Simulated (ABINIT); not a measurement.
**SnAs: band structure with SCAN**

Crystal: SnAs.

```
Sn As
1.0
     0.00000    2.84050    2.84050
     2.84050    0.00000    2.84050
     2.84050    2.84050    0.00000
Sn As
1 1
Direct
  0.00000 0.00000 0.00000
  0.50000 0.50000 0.50000
```

```yaml
Program: ABINIT 10.8.3 (patched build)
Task: band structure
Functional: SCAN
Potentials_or_basis: JTH PAW PBE v2.0
Cutoff: 707 eV
k_mesh: 8 × 8 × 8
Occupations: fermi-dirac, width 0.05 eV
Spin: no spin polarisation
Fine-grid_cutoff: 1306.15 eV
```

- Pressure: 2.5 GPa
- Band gap on the k mesh: none (metal or under the smearing width)
- Valence electrons inside the program's atomic spheres: Sn 11.92; As 12.62

Levels at the corners of the path, in eV from the Fermi level:
```tsv
point	band 10	band 11	band 12	band 13	band 14	band 15	band 16	band 17	band 18	band 19
Γ	-22.05	-13.84	-2.47	-1.14	-1.14	-1.14	5.85	5.85	5.85	6.48
X	-22.01	-10.94	-6.12	-5.71	-3.50	-3.50	3.14	8.08	8.08	9.80
W	-22.01	-10.71	-7.41	-5.08	-5.08	1.11	2.31	6.53	6.53	9.50
K	-22.02	-10.83	-7.55	-5.57	-2.81	-1.79	5.00	5.37	6.68	8.38
Γ	-22.05	-13.84	-2.47	-1.14	-1.14	-1.14	5.85	5.85	5.85	6.48
L	-22.03	-11.56	-8.94	-0.57	-0.57	1.12	1.41	1.41	2.85	10.69
U	-22.02	-10.83	-7.55	-5.57	-2.81	-1.79	5.00	5.37	6.68	8.38
W	-22.01	-10.71	-7.41	-5.08	-5.08	1.11	2.31	6.53	6.53	9.50
L	-22.03	-11.56	-8.94	-0.57	-0.57	1.12	1.41	1.41	2.85	10.69
K	-22.02	-10.83	-7.55	-5.57	-2.81	-1.79	5.00	5.37	6.68	8.38
```

Wall time 9.2 min on 1 thread of Arm Neoverse V2, on a shared host, peak memory 0.23 GiB.

Caveat: the PAW data sets were made with another functional, which shifts forces and pressure a little; spin-orbit coupling is left out, which moves the levels of the heavy elements.
